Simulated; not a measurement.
A plane-wave DFT run (scalar-relativistic PAW potentials unless the input names others): input and command.

```yaml
crystal:
  lattice:
    - [3.0774837229, 0.0, 0.0]
    - [0.0, 3.0774837229, 0.0]
    - [0.0, 0.0, 3.0774837229]
  atoms:
    - { symbol: Ti, position: [0.5, 0.5, 0.5] }
    - { symbol: Pd, position: [0.0, 0.0, 0.0] }
basis:
  ecutwfc: 420
kpoints:
  mp_grid: { grid: [14, 14, 14] }
hamiltonian:
  xc: pbe
scf:
  occupations: { method: gaussian, width: 0.1 }
  max_iter: 1
output:
  forces: true
  eigenvalues: true
  stress: true
```

```bash
dft run input.yaml --threads 1 --pin off --max-ram 2560MiB --backend cpu --events-out ev --progress --plain --runs-dir out
```

Abridged log:
```
Pseudopotentials: kind: paw
Pseudopotential: Ti, paw, valence charge 12, recommended cutoff 420 eV (normal)
Pseudopotential: Pd, paw, valence charge 18, recommended cutoff 420 eV (normal)
Functional definition: PBE
Crystal: 2 atoms, lattice volume = 29.147 Å³
Basis set: ecut = 420 eV, 587 PW (Γ), exchange–correlation on 48×48×48 points (8 copies of the dense FFT grid, shifted against one another)
Bands: 19, of which v1, the nominal top of the filled ones, is band 15 counted from 1 (14 counted from 0)
Symmetry: 48 space group operations
Space group: Pm-3m (ITA 221), of the structure as read, at distance tolerance 3.1e-5 Å
k-points: 120 of 2744
Initial density: superposition of atomic densities (neutral atoms: chi_scale 0, normalization atom), corrected by the library's trained network
Initial wavefunctions: pseudopotential atomic-orbital guess
Functional: x = pbe(κ = 0.804, μ = 0.21951497), c = pbe(β = 0.06672455)
SCF iter   1: F=—  HF=-9473.308768 eV  |F-HF|=—  |Δ(HF+E_count)|=         —  Δρ=1.34e-3  dr2=2.82e-4  ethr=1.77e-3  ⟨swp⟩=3.7  Hψ=20239  notcnv=0
```

Problem. What should be changed?

Solution. The fault is too few SCF iterations (scf.max_iter: not typed → 1, the first being the value of the sound run). Setting it back cures it. The log, from which this was withheld above, says: «Error: did not converge after 1 iterations: dr2 = 2.82e-4 (threshold 1.00e-7), under the density mixer `msr1`, which `scf.mixing.algorithm: auto` chose by the deck's other keys (type `scf.mixing.algorithm: msr1` to keep it); raise `scf.max_iter`, which need not help a stalled SCF, or adjust the mixing (`scf.mixing`) or, under a smearing, its width (`scf.occupations.width` …» The run stopped without converging. A reference run from the same start on usual settings converged with pressure 17.69 GPa, largest force 0.000 eV/Å, no gap on the mesh.

The run took 1.9 s on 1 thread of Arm Neoverse V1, with other jobs on the host, peak memory 0.31 GiB.